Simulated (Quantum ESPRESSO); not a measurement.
PIr2: phonons with LDA

Crystal: PIr2.

```
Ir P
1.0
     0.00000    2.76750    2.76750
     2.76750    0.00000    2.76750
     2.76750    2.76750    0.00000
Ir P
2 1
Direct
  0.75000 0.75000 0.75000
  0.25000 0.25000 0.25000
  0.00000 0.00000 0.00000
```

```
Program                     : Quantum ESPRESSO 7.5
Task                        : phonons
Functional                  : LDA
Potentials or basis         : JTH 2.0 LDA
Cutoff                      : 490 eV
Density cutoff              : 2939 eV
k mesh                      : 8 × 8 × 8
Occupations                 : methfessel-paxton, width 0.2 eV
Spin                        : no spin polarisation
Form of the LDA correlation : PW92
Mixing beta                 : 0.5
Most SCF iterations         : 120
SCF threshold               : 6e-10 Ry
```

| Property | Result |
| --- | --- |
| Relaxed volume | 13.89 Å³/atom |
| Relaxed cell | a = 3.892 Å, b = 3.892 Å, c = 3.892 Å, α = 60.00°, β = 60.00°, γ = 60.00° |
| Space group after relaxing (to 0.05 Å) | Fm-3m (No. 225) |
| Pressure after relaxing | 0.0 GPa |
| Band gap on the k mesh | none (metal or under the smearing width) |
| Highest phonon frequency at Γ | 339 cm⁻¹ |

The path:
| step | energy change (eV) | largest force (eV/Å) | pressure (GPa) | volume (Å³) |
| --- | --- | --- | --- | --- |
| 1 | 0.0000 | 0.0000 | -5.20 | 42.39 |
| 2 | -0.0077 | 0.0000 | 3.18 | 41.28 |
| 3 | -0.0116 | 0.0000 | -0.09 | 41.70 |
| 4 | -0.0116 | 0.0000 | 0.00 | 41.68 |

Final structure:
```yaml
crystal:
  lattice:
    - [0.00000, 2.75197, 2.75197]
    - [2.75197, 0.00000, 2.75197]
    - [2.75197, 2.75197, 0.00000]
  atoms:
    - { symbol: Ir, position: [0.75000, 0.75000, 0.75000] }
    - { symbol: Ir, position: [0.25000, 0.25000, 0.25000] }
    - { symbol: P, position: [0.00000, 0.00000, 0.00000] }
```

Levels at points of the mesh, in eV from the Fermi level:
```
             k point  band 14  band 15  band 16  band 17  band 18  band 19  band 20  band 21  band 22  band 23
  (0.00, 0.00, 0.00)    -0.54    -0.54     0.37     1.67     1.67     4.47     4.47     4.47     5.02     5.02
 (0.00, 0.00, -0.50)    -2.89    -2.89    -2.70    -2.70    -2.58     3.85     4.51     4.51     7.79     7.79
(0.00, -0.50, -0.50)    -2.50    -2.50    -0.91    -0.91    -0.04     1.51     1.76     5.51     6.65     7.79
```

Phonon frequencies in cm⁻¹ (negative: imaginary):
```csv
q point,frequencies
"(0.000, 0.000, 0.000)",3 3 3 187 187 187 339 339 339
```

Optical modes at Γ, degenerate ones joined:
| cm⁻¹ | components | symmetry | active in |
| --- | --- | --- | --- |
| 187 | 3 | T2g | Raman |
| 339 | 3 | T1u | IR |

Run time: 8.4 min on 1 thread of Arm Neoverse V2, on a shared host, peak memory 0.1 GiB.

Caveat: the cutoff is low for these files, which shifts pressure and relaxed volume. Spin-orbit coupling is left out, which matters for the levels of Ir.
